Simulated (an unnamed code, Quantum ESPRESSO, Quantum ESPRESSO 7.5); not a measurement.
## Tuning the work function of Fe(100)

Which overlayers raise and which lower the work function of Fe(100), and does electronegativity predict it?

Main program and level: Quantum ESPRESSO 7.5; plane-wave DFT, PBE, GBRV ultrasoft pseudopotentials (geometry by the unnamed code with PAW datasets; geometry under PBE).

**What experiment says.**

“Anisotropic work function of elemental crystals” (2019, arxiv:1902.07811) quotes from earlier work for Fe (clean (100) face): work function (clean (100) face) 4.75 eV.

### Step 1. Starting point

The cell holds 5 atoms: 5 Fe. Cell: a = 2.870 Å, b = 2.870 Å, c = 21.740 Å, α = 90.0°, β = 90.0°, γ = 90.0°. It derives from Fe. Vacuum lies along c.

Coordinates:

```cif
data_structure
_symmetry_space_group_name_H-M 'P 1'
_symmetry_Int_Tables_number 1
_cell_length_a 2.8700
_cell_length_b 2.8700
_cell_length_c 21.7400
_cell_angle_alpha 90.000
_cell_angle_beta 90.000
_cell_angle_gamma 90.000
_cell_volume 179.07
loop_
_atom_site_label
_atom_site_type_symbol
_atom_site_fract_x
_atom_site_fract_y
_atom_site_fract_z
_atom_site_occupancy
Fe1 Fe 0.00000 0.00000 0.36799 1
Fe2 Fe 0.50000 0.50000 0.43399 1
Fe3 Fe 0.00000 0.00000 0.50000 1
Fe4 Fe 0.50000 0.50000 0.56601 1
Fe5 Fe 0.00000 0.00000 0.63201 1
```

This is the clean slab. Each overlayer is one atom a surface cell, set on the hollow site and held there by symmetry.

### Step 2. Geometry from the unnamed code, clean face

The geometry comes first, from a plane-wave PAW code, so that the later runs on this slab share one structure.

input.yaml reads:

```yaml
crystal:
  lattice:
    - [2.87, 0.0, 0.0]
    - [0.0, 2.87, 0.0]
    - [0.0, 0.0, 21.74]
  atoms:
    - { symbol: Fe, position: [0.0, 0.0, 0.3679852806], spin: 2.5 }
    - { symbol: Fe, position: [0.5, 0.5, 0.4339926403], spin: 2.5 }
    - { symbol: Fe, position: [0.0, 0.0, 0.5], spin: 2.5 }
    - { symbol: Fe, position: [0.5, 0.5, 0.5660073597], spin: 2.5 }
    - { symbol: Fe, position: [0.0, 0.0, 0.6320147194], spin: 2.5 }
magnetization:
  spin_polarized: true
kpoints:
  mp_grid: { grid: [8, 8, 1] }
hamiltonian:
  xc: pbe
scf:
  occupations: { method: fermi_dirac, width: 0.1 }
  convergence: { dr2_threshold: 1.0e-08 }
efield:
  axis: 3
  dipole_correction: true
  ramp_position: 0.97
  ramp_width: 0.04
relax:
  f_tol: 0.01
  constraints: [{ sites: [0, 1, 2] }]
output:
  write_potential: true
  write_density: true
  volumetric_format: npy
```

Run with:

```console
$ dft run input.yaml --threads 4 --pin off --max-ram 8192MiB --backend cpu --events-out ev --progress --plain --runs-dir out
```

Numbers of over 12 decimals in the logs are rounded to 6 here.

The program printed:

```text
Engine: dft, aarch64-unknown-linux-gnu
Pseudopotentials: kind: paw
Pseudopotential: Fe, paw, valence charge 16, recommended cutoff 420 eV (normal), Fe.paw
Functional definition: PBE
  parameter kappa = 0.804
  parameter beta = 0.066725
  exchange = pbe_x(kappa = kappa, mu = beta*pi^2/3)
  correlation = pbe_c(beta = beta)
Crystal: 5 atoms, lattice volume = 179.070 Å³
Basis set: ecut = 420 eV, 3509 PW (Γ), exchange–correlation on 40×40×300 points (8 copies of the dense FFT grid, shifted against one another)
Bands: 56, of which v1, the nominal top of the filled ones, is band 40 counted from 1 (39 counted from 0)
Symmetry: 8 space group operations
k-points: 15 of 64
Non-local potential: Fe, projectors of the file, l = 0: 3, l = 1: 2, l = 2: 3, l = 3: 1
PAW form: soft (Blöchl's): semilocal exchange-correlation on the pseudo side does not see the compensation charge
PAW one-centre angular grid: Fe, 590 points (default); XC on 64 Gauss nodes
Initial density: superposition of atomic densities (neutral atoms: chi_scale 0, normalization atom)
Starting moments: Σ|m| = 12.5 μB on 5 of 5 sites
Initial wavefunctions: pseudopotential atomic-orbital guess
Functional: x = pbe(κ = 0.804, μ = 0.219515), c = pbe(β = 0.066725)
SCF iter   1: F=—  HF=-22399.022873 eV  |F-HF|=—  |Δ(HF+E_count)|=         —  Δρ=4.56e-2 (↑1.88e-2 ↓4.56e-2)  dr2=1.36e1  dr2_m=1.13e0  M=12.625 μB ∫|m|=12.755 μB  β_m=1.00  ethr=3.10e-3  p=0.000 e·Å  D=5.21e-8 V/Å  ΔV_dip=-0.00 eV  dr2_dipole=3.78e-7  V_vac-E_F(+/−)=7.33/7.33 eV  ⟨swp⟩=10.2  Hψ=8417  notcnv=0  defer=25
Mixer restart at iter 1: flushing history
efield: sawtooth ramp at fractional position 0.9700 (set: `efield.ramp_position`, or a place that a band, a saddle search or an elastic batch's reference lends), width 0.0400; the density the first Hamiltonian is built on has a dipole p = 0.000 e·Å; the dipole correction subtracts the counter field D = 5.21e-8 V/Å, which shifts the + side's vacuum level by -0.00 eV against the − side's; the planar-averaged density in the ramp window peaks in size at 5.8e-6 e/Å³
preconditioner: auto → LDOS  [metal: Δε(μ)=0.028 eV  Ē_g=6.364 eV  σ=0.100 eV  W_gap=0.07  n_scr=44 (ndim 8)  ℏωp=17.5 eV  f_vac=0.579  D(μ)=7.08/eV (n_scr^D=62)]
spin=Collinear: LDOS preconditioning applied to the charge; magnetization (m = ρ↑ − ρ↓) channel mixes plain (no charge-response kernel on spin).
SCF iter   2: F=—  HF=-22397.234544 eV  |F-HF|=—  |Δ(HF+E_count)|=    1.79e0  Δρ=1.38e-2 (↑1.38e-2 ↓1.13e-2)  dr2=2.35e0  dr2_m=1.29e-1  M=12.864 μB ∫|m|=13.241 μB  β_m=0.36  ethr=3.10e-3  p=0.000 e·Å  D=4.93e-5 V/Å  ΔV_dip=-0.00 eV  dr2_dipole=7.41e-6  V_vac-E_F(+/−)=5.69/5.69 eV  ⟨swp⟩=3.2  Hψ=3122  notcnv=0  defer=69
density mixer auto → msr1: a metal under ldos (density of states about μ 2.83 of a free-electron gas's, 44 screened modes)
SCF iter   3: F=—  HF=-22398.646019 eV  |F-HF|=—  |Δ(HF+E_count)|=    1.41e0  Δρ=6.99e-3 (↑6.99e-3 ↓4.62e-3)  dr2=1.91e-1  dr2_m=2.71e-2  M=12.906 μB ∫|m|=13.400 μB  β_m=0.46  ethr=2.94e-3  p=0.000 e·Å  D=6.59e-5 V/Å  ΔV_dip=-0.00 eV  dr2_dipole=8.73e-6  V_vac-E_F(+/−)=4.57/4.58 eV  ⟨swp⟩=2.6  Hψ=2463  notcnv=0  defer=73
SCF iter   4: F=—  HF=-22399.653159 eV  |F-HF|=—  |Δ(HF+E_count)|=         —  Δρ=7.90e-3 (↑7.90e-3 ↓6.49e-3)  dr2=3.79e-2  dr2_m=7.42e-2  M=13.306 μB ∫|m|=13.866 μB  β_m=0.46  ethr=2.39e-4  p=0.000 e·Å  D=6.56e-5 V/Å  ΔV_dip=-0.00 eV  dr2_dipole=1.70e-6  V_vac-E_F(+/−)=3.99/3.99 eV  ⟨swp⟩=3.4  Hψ=3251  notcnv=0  defer=73
SCF iter   5: F=—  HF=-22399.846256 eV  |F-HF|=—  |Δ(HF+E_count)|=   1.93e-1  Δρ=3.65e-3 (↑3.65e-3 ↓2.95e-3)  dr2=1.36e-2  dr2_m=1.56e-2  M=13.286 μB ∫|m|=13.871 μB  β_m=0.63  ethr=4.74e-5  p=0.000 e·Å  D=5.98e-5 V/Å  ΔV_dip=-0.00 eV  dr2_dipole=2.62e-7  V_vac-E_F(+/−)=3.80/3.81 eV  ⟨swp⟩=2.9  Hψ=3616  notcnv=0  defer=72
SCF iter   6: F=—  HF=-22399.879782 eV  |F-HF|=—  |Δ(HF+E_count)|=   3.35e-2  Δρ=2.17e-3 (↑2.17e-3 ↓1.60e-3)  dr2=5.33e-3  dr2_m=4.60e-3  M=13.340 μB ∫|m|=13.928 μB  β_m=0.73  ethr=1.69e-5  p=0.000 e·Å  D=2.39e-5 V/Å  ΔV_dip=-0.00 eV  dr2_dipole=1.79e-8  V_vac-E_F(+/−)=3.85/3.85 eV  ⟨swp⟩=2.5  Hψ=3245  notcnv=0  defer=72
SCF iter   7: F=—  HF=-22399.880300 eV  |F-HF|=—  |Δ(HF+E_count)|=   5.19e-4  Δρ=5.15e-4 (↑5.15e-4 ↓4.26e-4)  dr2=5.63e-4  dr2_m=1.85e-4  M=13.332 μB ∫|m|=13.926 μB  β_m=0.77  ethr=6.66e-6  p=0.000 e·Å  D=8.86e-6 V/Å  ΔV_dip=-0.00 eV  dr2_dipole=5.69e-9  V_vac-E_F(+/−)=3.84/3.84 eV  ⟨swp⟩=2.1  Hψ=2803  notcnv=0  defer=72
SCF iter   8: F=—  HF=-22399.880757 eV  |F-HF|=—  |Δ(HF+E_count)|=   4.57e-4  Δρ=2.18e-4 (↑2.10e-4 ↓2.18e-4)  dr2=1.81e-4  dr2_m=1.50e-5  M=13.335 μB ∫|m|=13.932 μB  β_m=0.72  ethr=7.04e-7  p=0.000 e·Å  D=4.42e-6 V/Å  ΔV_dip=-0.00 eV  dr2_dipole=9.92e-11  V_vac-E_F(+/−)=3.84/3.84 eV  ⟨swp⟩=3.6  Hψ=3593  notcnv=0  defer=72
SCF iter   9: F=—  HF=-22399.880782 eV  |F-HF|=—  |Δ(HF+E_count)|=   2.45e-5  Δρ=8.86e-5 (↑8.86e-5 ↓8.30e-5)  dr2=3.05e-5  dr2_m=6.38e-6  M=13.338 μB ∫|m|=13.935 μB  β_m=0.86  ethr=2.26e-7  p=0.000 e·Å  D=3.42e-6 V/Å  ΔV_dip=-0.00 eV  dr2_dipole=2.64e-9  V_vac-E_F(+/−)=3.84/3.84 eV  ⟨swp⟩=2.2  Hψ=2760  notcnv=0  defer=73
SCF iter  10: F=—  HF=-22399.880802 eV  |F-HF|=—  |Δ(HF+E_count)|=   2.02e-5  Δρ=5.95e-5 (↑5.95e-5 ↓2.38e-5)  dr2=8.25e-6  dr2_m=1.08e-6  M=13.339 μB ∫|m|=13.935 μB  β_m=0.77  ethr=3.81e-8  p=0.000 e·Å  D=6.76e-7 V/Å  ΔV_dip=-0.00 eV  dr2_dipole=1.62e-9  V_vac-E_F(+/−)=3.85/3.85 eV  ⟨swp⟩=2.1  Hψ=2760  notcnv=0  defer=75
SCF iter  11: F=—  HF=-22399.880801 eV  |F-HF|=—  |Δ(HF+E_count)|=   1.33e-6  Δρ=3.67e-5 (↑3.67e-5 ↓2.30e-5)  dr2=3.16e-6  dr2_m=5.00e-7  M=13.339 μB ∫|m|=13.936 μB  β_m=0.68  ethr=1.03e-8  p=0.000 e·Å  D=1.39e-6 V/Å  ΔV_dip=-0.00 eV  dr2_dipole=1.17e-9  V_vac-E_F(+/−)=3.85/3.85 eV  ⟨swp⟩=2.3  Hψ=2833  notcnv=0  defer=74
SCF iter  12: F=—  HF=-22399.880800 eV  |F-HF|=—  |Δ(HF+E_count)|=   3.25e-7  Δρ=5.78e-6 (↑4.57e-6 ↓5.78e-6)  dr2=5.91e-8  dr2_m=3.19e-8  M=13.339 μB ∫|m|=13.936 μB  β_m=0.84  ethr=3.95e-9  p=0.000 e·Å  D=4.16e-7 V/Å  ΔV_dip=-0.00 eV  dr2_dipole=7.22e-11  V_vac-E_F(+/−)=3.85/3.85 eV  ⟨swp⟩=2.7  Hψ=2726  notcnv=0  defer=75
SCF iter  13: F=—  HF=-22399.880800 eV  |F-HF|=—  |Δ(HF+E_count)|=   8.61e-8  Δρ=2.91e-6 (↑2.91e-6 ↓1.92e-6)  dr2=3.18e-8  dr2_m=1.95e-9  M=13.339 μB ∫|m|=13.936 μB  β_m=0.74  ethr=7.38e-11  p=0.000 e·Å  D=8.25e-7 V/Å  ΔV_dip=-0.00 eV  dr2_dipole=4.78e-11  V_vac-E_F(+/−)=3.85/3.85 eV  ⟨swp⟩=3.1  Hψ=3306  notcnv=0  defer=75
[...]
SCF 3 converged in 11 iterations: F = -22399.900211 eV  dr2 = 5.34e-9
relax step   3: F+E_penalty+E_count = -22399.90021095 eV  Δ(F+E_penalty+E_count) = -5.429e-3 eV  max|allowed force component| = 1.400e-2 eV/Å  Δτ_max = 0.0414 Å  (11 SCF iters, accepted)
SCF iter   1: F=—  HF=-22399.900236 eV  |F-HF|=—  |Δ(HF+E_count)|=         —  Δρ=1.38e-4 (↑1.31e-4 ↓1.38e-4)  dr2=1.89e-5  dr2_m=2.60e-5  M=13.261 μB ∫|m|=13.833 μB  β_m=1.00  ethr=2.88e-7  p=-0.001 e·Å  D=-1.01e-3 V/Å  ΔV_dip=0.02 eV  dr2_dipole=1.59e-6  V_vac-E_F(+/−)=3.87/3.85 eV  ⟨swp⟩=3.0  Hψ=3362  notcnv=0  defer=78
efield: sawtooth ramp at fractional position 0.9700 (set: `efield.ramp_position`, or a place that a band, a saddle search or an elastic batch's reference lends), width 0.0400; the density the first Hamiltonian is built on has a dipole p = -0.001 e·Å; the dipole correction subtracts the counter field D = -1.01e-3 V/Å, which shifts the + side's vacuum level by +0.02 eV against the − side's; the planar-averaged density in the ramp window peaks in size at 1.6e-5 e/Å³
preconditioner: auto → LDOS  [metal: Δε(μ)=0.011 eV  Ē_g=5.885 eV  σ=0.100 eV  W_gap=0.03  n_scr=10 (ndim 8)  ℏωp=17.5 eV  f_vac=0.596  D(μ)=5.50/eV (n_scr^D=44)]
spin=Collinear: LDOS preconditioning applied to the charge; magnetization (m = ρ↑ − ρ↓) channel mixes plain (no charge-response kernel on spin).
SCF iter   2: F=—  HF=-22399.900226 eV  |F-HF|=—  |Δ(HF+E_count)|=   9.84e-6  Δρ=2.85e-5 (↑2.77e-5 ↓2.85e-5)  dr2=8.31e-6  dr2_m=1.12e-7  M=13.261 μB ∫|m|=13.833 μB  β_m=0.32  ethr=2.37e-8  p=-0.001 e·Å  D=-1.02e-3 V/Å  ΔV_dip=0.02 eV  dr2_dipole=2.42e-6  V_vac-E_F(+/−)=3.87/3.85 eV  ⟨swp⟩=2.1  Hψ=2840  notcnv=0  defer=78
density mixer auto → msr1: a metal under ldos (density of states about μ 2.51 of a free-electron gas's, 44 screened modes)
SCF iter   3: F=—  HF=-22399.900227 eV  |F-HF|=—  |Δ(HF+E_count)|=   4.42e-7  Δρ=2.19e-5 (↑2.19e-5 ↓1.51e-5)  dr2=3.81e-6  dr2_m=1.23e-7  M=13.261 μB ∫|m|=13.833 μB  β_m=0.60  ethr=1.04e-8  p=-0.001 e·Å  D=-1.02e-3 V/Å  ΔV_dip=0.02 eV  dr2_dipole=1.02e-6  V_vac-E_F(+/−)=3.87/3.85 eV  ⟨swp⟩=1.1  Hψ=1695  notcnv=0  defer=78
SCF iter   4: F=—  HF=-22399.900228 eV  |F-HF|=—  |Δ(HF+E_count)|=   1.32e-6  Δρ=1.27e-5 (↑1.27e-5 ↓7.85e-6)  dr2=5.27e-7  dr2_m=1.28e-7  M=13.261 μB ∫|m|=13.833 μB  β_m=0.79  ethr=4.77e-9  p=-0.001 e·Å  D=-9.88e-4 V/Å  ΔV_dip=0.02 eV  dr2_dipole=1.14e-7  V_vac-E_F(+/−)=3.87/3.85 eV  ⟨swp⟩=2.1  Hψ=2170  notcnv=0  defer=78
SCF iter   5: F=—  HF=-22399.900228 eV  |F-HF|=—  |Δ(HF+E_count)|=   4.07e-7  Δρ=9.00e-6 (↑9.00e-6 ↓5.31e-6)  dr2=2.94e-7  dr2_m=3.31e-8  M=13.261 μB ∫|m|=13.833 μB  β_m=0.69  ethr=6.59e-10  p=-0.001 e·Å  D=-9.68e-4 V/Å  ΔV_dip=0.02 eV  dr2_dipole=4.49e-8  V_vac-E_F(+/−)=3.87/3.85 eV  ⟨swp⟩=2.2  Hψ=2909  notcnv=0  defer=78
SCF iter   6: F=—  HF=-22399.900228 eV  |F-HF|=—  |Δ(HF+E_count)|=   2.93e-8  Δρ=2.51e-6 (↑2.51e-6 ↓1.79e-6)  dr2=2.11e-8  dr2_m=3.07e-9  M=13.261 μB ∫|m|=13.833 μB  β_m=0.64  ethr=3.67e-10  p=-0.001 e·Å  D=-9.60e-4 V/Å  ΔV_dip=0.02 eV  dr2_dipole=1.51e-9  V_vac-E_F(+/−)=3.87/3.85 eV  ⟨swp⟩=2.5  Hψ=2855  notcnv=0  defer=78
SCF iter   7: F=—  HF=-22399.900228 eV  |F-HF|=—  |Δ(HF+E_count)|=  3.31e-10  Δρ=1.24e-6 (↑1.24e-6 ↓5.54e-7)  dr2=1.61e-9  dr2_m=1.05e-9  M=13.261 μB ∫|m|=13.833 μB  β_m=0.63  ethr=2.64e-11  p=-0.001 e·Å  D=-9.59e-4 V/Å  ΔV_dip=0.02 eV  dr2_dipole=4.87e-11  V_vac-E_F(+/−)=3.87/3.85 eV  ⟨swp⟩=2.5  Hψ=3071  notcnv=0  defer=78
SCF iter   8: F=-22399.900228 eV  HF=-22399.900228 eV  |F-HF|=2.01e-9  |Δ(HF+E_count)|=   1.35e-9  Δρ=6.78e-7 (↑5.51e-7 ↓6.78e-7)  dr2=2.63e-9  dr2_m=4.29e-11  M=13.261 μB ∫|m|=13.833 μB  ethr=2.01e-12  p=-0.001 e·Å  D=-9.59e-4 V/Å  ΔV_dip=0.02 eV  dr2_dipole=2.26e-12  V_vac-E_F(+/−)=3.87/3.85 eV  ⟨swp⟩=6.1  Hψ=9402  notcnv=0
SCF 4 converged in 8 iterations: F = -22399.900228 eV  dr2 = 2.63e-9
relax step   4: F+E_penalty+E_count = -22399.90022821 eV  Δ(F+E_penalty+E_count) = -1.726e-5 eV  max|allowed force component| = 5.860e-5 eV/Å  Δτ_max = 0.0021 Å  (8 SCF iters, accepted)
NSCF: frozen V_eff on 15 k-points
the band table was solved once a step of the walk had ended and its energy, with any forces and stress, was formed, with the checks that follow a solve (8739 applications of the Hamiltonian). They found nothing against the state; the energy, forces and stress were not computed again (output.eigenvalues in the input reference)
WARN: The output density's exchange-correlation potential varies sharply where the density is thin. Do not read a vacuum level from v_tot or v_xc, or from such a field of the output density. On a cell that repeats whose density bears no net charge and no dipole along the vacuum's axis use v_es (v_loc + v_h of the components); under efield.dipole_correction with no amplitude use v_es + v_field, which holds any externa [...]
SCF converged after 8 iterations
Magnetization: 13.2610 μB (46.6305 up, 33.3695 down)
Absolute magnetization: 13.8338 μB (∫|ρ↑−ρ↓|, with the PAW one-centre terms)
Spin contamination: 0.2293 ħ² per cell (⟨S²⟩ above its minimum at these occupations)
Per-site moments (μB) at R_I (Å): [(2.971563, 1.025266), (2.395069, 1.025266), (2.522909, 1.025266), (2.316430, 1.005420), (2.923244, 1.005420)]
Free energy (F): -22399.900228 eV
Harris-Foulkes:  -22399.900228 eV  (|F-HF|=2.01e-9)
Internal energy: -22399.718882 eV  (E = F + TS)
E sigma→0 (E₀):  -22399.809555 eV
Entropy (-TS):   -0.181346 eV (-36.269 meV/atom)
Fermi energy:    3.434482 eV
Dipole field:    D = -0.000957 V/Å  (p = -0.000947 e·Å, saw-weighted, corrected)
Work function:   Φ+ = 3.8702 eV   Φ− = 3.8494 eV
Levels:          The Fermi level and band energies are counted from a zero that moves with the ramp; work functions are not
--- Per-component energies (eV) ---
  E_band       = -2270.225259
  E_kinetic    = 1739.525084
  E_local      = -127476.467383  (includes V_loc(G=0)·N_el)
  E_nonlocal   = 1108.793543
  E_hartree    = 62308.483385
  E_xc         = -581.942232
  E_vxc        = -748.760686  (∫ρ·V_xc dr)
  E_paw        = -6841.350562  (= ΣΔE_a)
  E_vpaw       = -1510.302602  (= ΣTr[D̂ρ^β])
  E_aug_tail   = 0.003972  (compensation charges beyond the density's cutoff)
  E_efield     = 0.000000  (sawtooth field / dipole correction)
  E_vefield    = 0.015439  (∫n·V_field dr)
  E_ewald      = 47343.235311
  E_smearing   = -0.181346  (= −TS)
  E_closure    = -0.000000  (closes the sum)
  Σ components = -22399.900228   (vs F -22399.900228, Δ=0.00e0)
--- Forces (eV/Å), atoms counted from 1 ---
  atom   1  Fe     0.00000000     0.00000000     0.45100138
  atom   2  Fe    -0.00000000     0.00000000    -0.36551163
  atom   3  Fe    -0.00000000     0.00000000    -0.08544333
  atom   4  Fe     0.00000000     0.00000000    -0.00005860
  atom   5  Fe    -0.00000000     0.00000000    -0.00000017
  max |Σ_I F_I| component: 1.23e-5 eV/Å
--- Band table (eV; the first three rows and the last of 30) ---
  k-point 0 ↑: bands = [... 36 lower, 1.3125, 1.4142, 1.5277, 1.8715, 2.0051, 2.0784, 2.0784, 2.4759, ... 12 higher]
  k-point 1 ↑: bands = [... 36 lower, 1.5414, 1.5882, 1.6045, 1.7974, 2.0327, 2.0508, 2.3952, 2.4428, ... 12 higher]
  k-point 2 ↑: bands = [... 36 lower, 1.6361, 1.7570, 1.8112, 2.0250, 2.0507, 2.1422, 2.2817, 2.4914, ... 12 higher]
  k-point 14 ↓: bands = [... 36 lower, 4.7901, 5.1368, 5.2306, 5.2724, 5.2757, 5.3526, 5.3804, 5.4195, ... 12 higher]
--- Relaxed structure (4 steps of the walk, 4 accepted, 0 SCFs on fresh bases) ---
  F+E_penalty+E_count = -22399.90022821 eV   max|allowed force component| = 5.860e-5 eV/Å
  atoms:
    - { symbol: Fe, position: [0.0, 0.0, 0.3679852806] }
    - { symbol: Fe, position: [0.5, 0.5, 0.433993] }
    - { symbol: Fe, position: [0.0, 0.0, 0.500000] }
    - { symbol: Fe, position: [0.5, 0.5, 0.566155] }
    - { symbol: Fe, position: [0, 0.0, 0.628251] }
```

Run time: 42 s. Hardware: 4 threads of Arm Neoverse V1, shared host; peak memory 0.62 GiB.

Step by step:

```
step  energy less that of the first step (eV)  largest force component (eV/Å)
   1                                   0.0000                          0.4445
   2                                  -0.0140                          0.2414
   3                                  -0.0194                          0.0140
   4                                  -0.0194                          0.0001
```

The atoms that moved most (Å):

```
atom     dx     dy      dz  length
 Fe5  0.000  0.000  -0.082   0.082
```

The relaxed structure:

```xyz
5
Lattice="2.8700 0.0000 0.0000 0.0000 2.8700 0.0000 0.0000 0.0000 21.7400" Properties=species:S:1:pos:R:3
Fe    0.0000    0.0000    8.0000
Fe    1.4350    1.4350    9.4350
Fe    0.0000    0.0000   10.8700
Fe    1.4350    1.4350   12.3082
Fe    0.0000    0.0000   13.6582
```

The relaxation lowers the energy by 4 meV an atom. Held were the atoms numbered 1, 2 and 3; the forces quoted are those on the free ones.

Numbers from this step:

```
free energy                     : -22399.9002 eV
energy at zero smearing         : -22399.8096 eV
smearing term TS                : 0.1813 eV
Fermi energy                    : 3.434 eV
magnetization                   : 13.26 μB
absolute magnetization          : 13.83 μB
site moments                    : 2.972, 2.395, 2.523, 2.316, 2.923 μB
symmetry operations             : 8
work function of the upper face : 3.870 eV
work function of the lower face : 3.849 eV
dipole along the normal         : -9.47e-4 e·Å
```

(Continued in part 2 of 9.)

[Logs are printed without paths, hosts, clocks, repeated set-up lines and the standing remarks that a program may print on its own settings, such as how far it seeks lower states.]

[Hosts, paths, dates, database ids (printed as entryN), source tags and the programs' standing remarks are cut or masked in the printed files.]

[Maps of the electrostatic potential energy from the unnamed code leave out the sawtooth potential of an applied field or a dipole correction, so their vacuum need not be flat; planar profiles and work functions include it.]
